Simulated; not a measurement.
# PbF4: single point with the program

System: PbF4, a cell derived from the structure in space group 139 by a strain and random displacements, 5 atoms in the cell.

Input (lattice in Å, positions in fractions of it; a bare `kind: paw` takes the build's default datasets)
```yaml
crystal:
  lattice:
    - [4.218571, -0.030171, 0.03188]
    - [-0.030171, 4.207989, 0.009228]
    - [-2.064061, -2.080185, 4.060744]
  atoms:
    - { symbol: F, position: [0.620793, 0.357793, 0.945095] }
    - { symbol: F, position: [0.119825, 0.902246, 0.956058] }
    - { symbol: F, position: [0.373203, 0.620402, 0.454633] }
    - { symbol: F, position: [0.860141, 0.143485, 0.451418] }
    - { symbol: Pb, position: [0.36934, 0.104958, 0.442412] }
kpoints:
  mp_grid: { grid: [3, 3, 3] }
hamiltonian:
  xc: pbe
  pseudopotentials: { kind: paw }
scf:
  occupations: { method: fermi_dirac, width: 0.15 }
output:
  forces: true
  stress: true
```

These are results of an electronic-structure code, PBE, plane waves, PAW datasets (generated soft set 1), not measurements.

Results

- Plane-wave cutoff used: 420 eV
- Pressure: 6.14 GPa
- Largest force: 1.280 eV/Å on Pb5
- Smearing term TS: 0.5 meV/atom
- Valence electrons: 42
- Irreducible k-points: 14

```
atom  Fx (eV/Å)  Fy (eV/Å)  Fz (eV/Å)
  F1     -0.111      0.154     -0.790
  F2     -0.014     -0.205     -0.087
  F3     -0.056     -0.406      0.022
  F4      1.039     -0.012      0.030
 Pb5     -0.859      0.469      0.826
```

Stress tensor in GPa, compression positive:
```
 9.58  0.34 -0.22
 0.34 10.32  0.30
-0.22  0.30 -1.48
```

The stress includes the program's correction for the finite plane-wave basis.

The k-mesh is modest, so these values aren't fully converged in k. Spin–orbit coupling is left out, which matters for 6p elements such as Tl, Pb and Bi.
